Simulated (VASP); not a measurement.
Runs of VASP 6.6.1 on Zn15CuO16 (a cell with a defect). The cell holds a defect, 32 atoms: a = 6.499 Å, b = 6.499 Å, c = 10.408 Å, α = 90.00°, β = 90.00°, γ = 120.00°. 

```csv
task,spin,fixed moment (μB),cell,mesh quality,gap on the mesh (eV),moment (μB),largest force (eV/Å)
single point,"collinear, ferromagnetic start",-,as given,coarse,none,1.00,0.20
single point,"collinear, ferromagnetic start",1,as given,coarse,-,1.00,0.20
single point,"collinear, ferromagnetic start",-,as given,not flagged,0.65,1.00,0.55
relaxation of the atoms,"collinear, ferromagnetic start",-,atoms relaxed,coarse,none,1.00,0.03
single point,off,-,as given,coarse,none,-,(a)
```

Alike in all rows: level PBEsol+U; potentials or basis VASP PAW PBE potentials, release 64 (Cu, Zn, O); Cu d U = 5 eV; k mesh 3 × 3 × 2; cutoff (eV) 450; smearing gaussian 0.03 eV.

Estimate the missing entries.

(a) 0.34.

Caveats: some runs use coarse meshes; the PAW data sets were made with another functional, which shifts forces and pressure a little; the total moment is fixed, so each spin has its own Fermi level (some runs); an odd number of electrons without spin polarisation forces a metal (some runs); a magnetic or distorted state may lie lower (some runs); U without spin polarisation on a metal has little footing (some runs).

A k mesh can miss the band edges.

A gap of «none» marks a metal or a gap under the smearing width.

Wall times with 32 atoms in the input: PBEsol+U single point (4 runs), 3.2 to 14 min each; PBEsol+U relaxation, 13 min. They ran on 4 MPI ranks of Intel Xeon Platinum 8488C (Sapphire Rapids). Launch command: `mpirun -np 4 vasp_std > vasp.out`. Each time covers all that its run computed. The hosts were shared, so the times are rough.
